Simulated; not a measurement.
Space group R3m:H (No. 160). a = 9.409 Å, b = 9.409 Å, c = 3.094 Å, α = 90.00°, β = 90.00°, γ = 120.00°
| atom | site | symmetry | x | y | z |
| --- | --- | --- | --- | --- | --- |
| Ni | 9b | .m | 0.2452 | 0.7548 | 0.7583 |
| S | 9b | .m | 0.1124 | 0.8876 | 0.6128 |

Equation of state of this NiS structure (not necessarily the ground state), with shape and atoms relaxed at each volume where symmetry leaves them free. It has no gap at any of these volumes. All numbers below come from DFT PBEsol, scalar-relativistic, plane waves, PAW.

Settings: cutoff 420 eV, Γ-centred mesh 12×12×12 on the computed 6-atom cell, Gaussian smearing of 0.10 eV; no spin polarisation.

```json
{"V (Å³/atom)": "11.596", "E − E(largest V) (meV/atom)": "62.04", "P (GPa)": "25.65"}
{"V (Å³/atom)": "11.991", "E − E(largest V) (meV/atom)": "9.26", "P (GPa)": "17.43"}
{"V (Å³/atom)": "12.386", "E − E(largest V) (meV/atom)": "-24.94", "P (GPa)": "10.56"}
{"V (Å³/atom)": "12.782", "E − E(largest V) (meV/atom)": "-43.62", "P (GPa)": "4.82"}
{"V (Å³/atom)": "13.177", "E − E(largest V) (meV/atom)": "-49.32", "P (GPa)": "0.01"}
{"V (Å³/atom)": "13.572", "E − E(largest V) (meV/atom)": "-44.20", "P (GPa)": "-3.98"}
{"V (Å³/atom)": "13.968", "E − E(largest V) (meV/atom)": "-30.11", "P (GPa)": "-7.29"}
{"V (Å³/atom)": "14.495", "E − E(largest V) (meV/atom)": "0.00", "P (GPa)": "-10.80"}
```

Problem. Fit a third-order Birch–Murnaghan equation to E(V).

Solution. V0 = 13.18 Å³/atom, B0 = 145 GPa, B0' = 5.1.

Cost: 8 runs of about 18 core-minutes in all, on Intel Xeon 6975P-C (Granite Rapids) (shared hosts).